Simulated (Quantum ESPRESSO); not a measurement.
# SiC (Moissanite 3C) (F-43m) in Quantum ESPRESSO: further runs, part 2 of 3

Quantum ESPRESSO 7.5. Earlier steps stand in the parts before.

## (3) Phonons, BLYP

File pw.in:

```
&CONTROL
  calculation = 'scf'
  prefix = 'pwscf'
  outdir = './tmp'
  pseudo_dir = './pseudo'
  tprnfor = .true.
  tstress = .true.
  disk_io = 'low'
/
&SYSTEM
  ibrav = 0
  nat = 2
  ntyp = 2
  ecutwfc = 45
  ecutrho = 360
  nbnd = 9
  input_dft = 'blyp'
  occupations = 'smearing'
  smearing = 'fd'
  degauss = 0.00367493
/
&ELECTRONS
  conv_thr = 4d-10
  electron_maxstep = 120
  mixing_beta = 0.5
/
ATOMIC_SPECIES
Si    28.0850 si_pbe_v1.uspp.F.UPF
C     12.0110 c_pbe_v1.2.uspp.F.UPF
CELL_PARAMETERS angstrom
   0.0000000000    2.1790000000    2.1790000000
   2.1790000000    0.0000000000    2.1790000000
   2.1790000000    2.1790000000    0.0000000000
ATOMIC_POSITIONS crystal
Si     0.0000000000    0.0000000000    0.0000000000
C      0.7500000000    0.7500000000    0.7500000000
K_POINTS automatic
6 6 6 1 1 1
```

File relax.in:

```
&CONTROL
  calculation = 'vc-relax'
  prefix = 'pwscf'
  outdir = './tmp'
  pseudo_dir = './pseudo'
  tprnfor = .true.
  tstress = .true.
  disk_io = 'low'
  nstep = 40
  forc_conv_thr = 0.0001
  etot_conv_thr = 1d-06
/
&SYSTEM
  ibrav = 0
  nat = 2
  ntyp = 2
  ecutwfc = 45
  ecutrho = 360
  nbnd = 9
  input_dft = 'blyp'
  occupations = 'smearing'
  smearing = 'fd'
  degauss = 0.00367493
/
&ELECTRONS
  conv_thr = 4d-10
  electron_maxstep = 120
  mixing_beta = 0.5
/
&IONS
  ion_dynamics = 'bfgs'
/
&CELL
  cell_dynamics = 'bfgs'
  press = 0
  press_conv_thr = 0.2
/
ATOMIC_SPECIES
Si    28.0850 si_pbe_v1.uspp.F.UPF
C     12.0110 c_pbe_v1.2.uspp.F.UPF
CELL_PARAMETERS angstrom
   0.0000000000    2.1790000000    2.1790000000
   2.1790000000    0.0000000000    2.1790000000
   2.1790000000    2.1790000000    0.0000000000
ATOMIC_POSITIONS crystal
Si     0.0000000000    0.0000000000    0.0000000000
C      0.7500000000    0.7500000000    0.7500000000
K_POINTS automatic
6 6 6 1 1 1
```

File scf2.in:

```
&CONTROL
  calculation = 'scf'
  prefix = 'pwscf'
  outdir = './tmp'
  pseudo_dir = './pseudo'
  tprnfor = .true.
  tstress = .true.
  disk_io = 'low'
/
&SYSTEM
  ibrav = 0
  nat = 2
  ntyp = 2
  ecutwfc = 45
  ecutrho = 360
  nbnd = 9
  input_dft = 'blyp'
  occupations = 'fixed'
/
&ELECTRONS
  conv_thr = 1d-13
  electron_maxstep = 120
  mixing_beta = 0.5
  startingpot = 'file'
  startingwfc = 'file'
/
ATOMIC_SPECIES
Si    28.0850 si_pbe_v1.uspp.F.UPF
C     12.0110 c_pbe_v1.2.uspp.F.UPF
CELL_PARAMETERS angstrom
   0.0000000000    2.2092808672    2.2092808672
   2.2092808672    0.0000000000    2.2092808672
   2.2092808672    2.2092808672    0.0000000000
ATOMIC_POSITIONS crystal
Si     0.0000000000    0.0000000000    0.0000000000
C      0.7500000000    0.7500000000    0.7500000000
K_POINTS automatic
6 6 6 1 1 1
```

File ph.in:

```
phonons of SiC
&INPUTPH
  prefix = 'pwscf'
  outdir = './tmp'
  tr2_ph = 1d-18
  fildyn = 'dyn'
  niter_ph = 90
  alpha_mix(1) = 0.7
  epsil = .true.
/
0.0000000000 0.0000000000 0.0000000000
```

File dynmat.in:

```
&INPUT
  fildyn = 'dyn'
  asr = 'crystal'
  lperm = .true.
  filout = 'dynmat.disp'
  fileig = 'dynmat.eig'
/
```

File dynmat_lo.in:

```
&INPUT
  fildyn = 'dyn'
  asr = 'crystal'
  filout = 'dynmat_lo.disp'
  fileig = 'dynmat_lo.eig'
  q(1) = 0
  q(2) = 0
  q(3) = 1
/
```

Potentials or basis: GBRV 1.5 PBE.

Started as:

```sh
$ OMP_NUM_THREADS=1 pw.x -in pw.in > pw.out
$ OMP_NUM_THREADS=1 pw.x -in relax.in > relax.out
$ OMP_NUM_THREADS=1 pw.x -in scf2.in > scf2.out
$ OMP_NUM_THREADS=1 ph.x -in ph.in > ph.out
$ OMP_NUM_THREADS=1 dynmat.x -in dynmat.in > dynmat.out
$ OMP_NUM_THREADS=1 dynmat.x -in dynmat_lo.in > dynmat_lo.out
```

pw.out:

```text
This program is part of the open-source Quantum ESPRESSO suite
     for quantum simulation of materials; please cite
         "P. Giannozzi et al., J. Phys.:Condens. Matter 21 395502 (2009);
         "P. Giannozzi et al., J. Phys.:Condens. Matter 29 465901 (2017);
         "P. Giannozzi et al., J. Chem. Phys. 152 154105 (2020);
     in publications or presentations arising from this work. More details at

     IMPORTANT: XC functional enforced from input :
     Exchange-correlation= BLYP
                           (   1   3   1   3   0   0   0)
     Any further DFT definition will be discarded
     Please, verify this is what you really want

     Message from routine setup:
     using ibrav=0 with symmetry is DISCOURAGED, use correct ibrav instead

     G-vector sticks info
     --------------------
     sticks:   dense  smooth     PW     G-vecs:    dense   smooth      PW
     Sum         847     421    139                16145     5769    1067

     Using Slab Decomposition

     bravais-lattice index     =            0
     lattice parameter (alat)  =       5.8233  a.u.
     unit-cell volume          =     139.6363 (a.u.)^3
     number of atoms/cell      =            2
     number of atomic types    =            2
     number of electrons       =         8.00
     number of Kohn-Sham states=            9
     kinetic-energy cutoff     =      45.0000  Ry
     charge density cutoff     =     360.0000  Ry
     scf convergence threshold =      4.0E-10
     mixing beta               =       0.5000
     number of iterations used =            8  plain     mixing
     Exchange-correlation= BLYP
                           (   1   3   1   3   0   0   0)

     celldm(1)=   5.823326  celldm(2)=   0.000000  celldm(3)=   0.000000
     celldm(4)=   0.000000  celldm(5)=   0.000000  celldm(6)=   0.000000

[... 85 lines left out ...]
     Starting wfcs are    8 randomized atomic wfcs +    1 random wfcs

     Self-consistent Calculation

     iteration #  1     ecut=    45.00 Ry     beta= 0.50
     Davidson diagonalization with overlap
     ethr =  1.00E-02,  avg # of iterations =  5.0

     total energy              =     -20.84141423 Ry
     estimated scf accuracy    <       0.52448913 Ry
[... 50 lines left out ...]
     iteration #  9     ecut=    45.00 Ry     beta= 0.50
     Davidson diagonalization with overlap
     ethr =  1.34E-10,  avg # of iterations =  2.0

     End of self-consistent calculation

          k = 0.0589 0.0589 0.0589 (   718 PWs)   bands (ev):

    -5.2468   9.1938   9.8076   9.8076  16.5401  17.4710  17.4946  17.4946
    23.8659
[... 73 lines left out ...]
    -0.6728   2.5468   6.3194   6.8745  12.0461  14.9281  23.5325  23.5491
    24.5015

          k =-0.5303 0.1768-0.0589 (   714 PWs)   bands (ev):

    -1.6643   3.6528   6.0730   7.0598  13.7584  16.7551  20.3251  22.3274
    23.9236

          k =-0.4125 0.0589 0.0589 (   712 PWs)   bands (ev):
[... 51 lines left out ...]
    -1.5573   2.0322   6.8758   8.4122  15.2797  17.7832  18.6072  21.1995
    24.7850

     the Fermi energy is    10.8990 ev

!    total energy              =     -20.97105049 Ry
     estimated scf accuracy    <          2.2E-10 Ry
     smearing contrib. (-TS)   =      -0.00000000 Ry
     internal energy E=F+TS    =     -20.97105049 Ry

     The total energy is F=E-TS. E is the sum of the following terms:
     one-electron contribution =       5.54097349 Ry
     hartree contribution      =       2.42768534 Ry
     xc contribution           =      -8.00848755 Ry
     ewald contribution        =     -20.93122177 Ry

     convergence has been achieved in   9 iterations

     Forces acting on atoms (cartesian axes, Ry/au):

     atom    1 type  1   force =     0.00000000    0.00000000    0.00000000
     atom    2 type  2   force =     0.00000000    0.00000000    0.00000000

     Total force =     0.000000     Total SCF correction =     0.000000

     Computing stress (Cartesian axis) and pressure

          total   stress  (Ry/bohr**3)                   (kbar)     P=       88.25
   0.00059989  -0.00000000  -0.00000000           88.25       -0.00       -0.00
  -0.00000000   0.00059989   0.00000000           -0.00       88.25        0.00
   0.00000000   0.00000000   0.00059989            0.00        0.00       88.25

=------------------------------------------------------------------------------=
   JOB DONE.
=------------------------------------------------------------------------------=
```

relax.out:

```text
This program is part of the open-source Quantum ESPRESSO suite
     for quantum simulation of materials; please cite
         "P. Giannozzi et al., J. Phys.:Condens. Matter 21 395502 (2009);
         "P. Giannozzi et al., J. Phys.:Condens. Matter 29 465901 (2017);
         "P. Giannozzi et al., J. Chem. Phys. 152 154105 (2020);
[... 1484 lines left out ...]
  -0.00000000   0.00000109   0.00000000           -0.00        0.16        0.00
  -0.00000000   0.00000000   0.00000109           -0.00        0.00        0.16

=------------------------------------------------------------------------------=
   JOB DONE.
=------------------------------------------------------------------------------=
```

What came out:

| Item | Value |
| --- | --- |
| Free energy | -285.3496 eV |
| Relaxed volume | 10.78 Å³/atom |
| Relaxed cell | a = 3.124 Å, b = 3.124 Å, c = 3.124 Å, α = 60.00°, β = 60.00°, γ = 60.00° |
| Space group after relaxing (to 0.05 Å) | F-43m (No. 216) |
| Pressure after relaxing | 0.0 GPa |
| Electronic dielectric tensor (diagonal) | 6.80 |
| Born charges (mean of the diagonal) | Si +2.67; C -2.67 e |
| Highest phonon frequency at Γ, LO-TO splitting left out | 756 cm⁻¹ |
| Static dielectric tensor (diagonal) | 10.19 |

Step by step:
```tsv
step	energy change (eV)	largest force (eV/Å)	pressure (GPa)	volume (Å³)
1	0.0000	0.0000	8.82	20.69
2	-0.0231	0.0000	-0.63	21.64
3	-0.0233	0.0000	-0.04	21.57
4	-0.0233	0.0000	0.00	21.57
```

Final structure:
```
Si C
1.0
     0.00000    2.20928    2.20928
     2.20928    0.00000    2.20928
     2.20928    2.20928    0.00000
Si C
1 1
Direct
  0.00000 0.00000 0.00000
  0.75000 0.75000 0.75000
```

Levels at points of the mesh, in eV from the valence-band top:
```
           k point  band 2  band 3  band 4  band 5  band 6  band 7
(0.08, 0.08, 0.08)   -0.61    0.00    0.00    6.27    7.35    7.40
```

Phonon frequencies in cm⁻¹ (negative: imaginary):
```tsv
q point	frequencies
(0.000, 0.000, 0.000)	32 32 32 756 756 756
```

Electronic dielectric tensor:
```
6.80 0.00 0.00
0.00 6.80 0.00
0.00 0.00 6.80
```

Born effective charge tensors (e):
atom 1, Si
```
2.67 0.00 0.00
0.00 2.67 0.00
0.00 0.00 2.67
```
atom 2, C
```
-2.67  0.00  0.00
 0.00 -2.67  0.00
 0.00  0.00 -2.67
```

Optical modes at Γ, degenerate ones joined, polar ones without the macroscopic field:
| cm⁻¹ | components | symmetry | active in | IR intensity, summed ((D/Å)²/amu) |
| --- | --- | --- | --- | --- |
| 756 | 3 | T2 | IR and Raman | 58.82 |

Zone-centre frequencies without and with the macroscopic field along z (cm⁻¹):
```tsv
	optical modes in rising order
without	756 756 756
with the field	756 756 926
```

Static dielectric tensor, electrons and zone-centre modes:
```
10.19  0.00  0.00
 0.00 10.19  0.00
 0.00  0.00 10.19
```

Caveat: the potentials were made for another functional, which shifts forces and pressure; before the sum rule the acoustic modes lie tens of cm⁻¹ from zero, a sign that the density grid also shifts the optical modes.

(Part 2 of 3 ends here.)
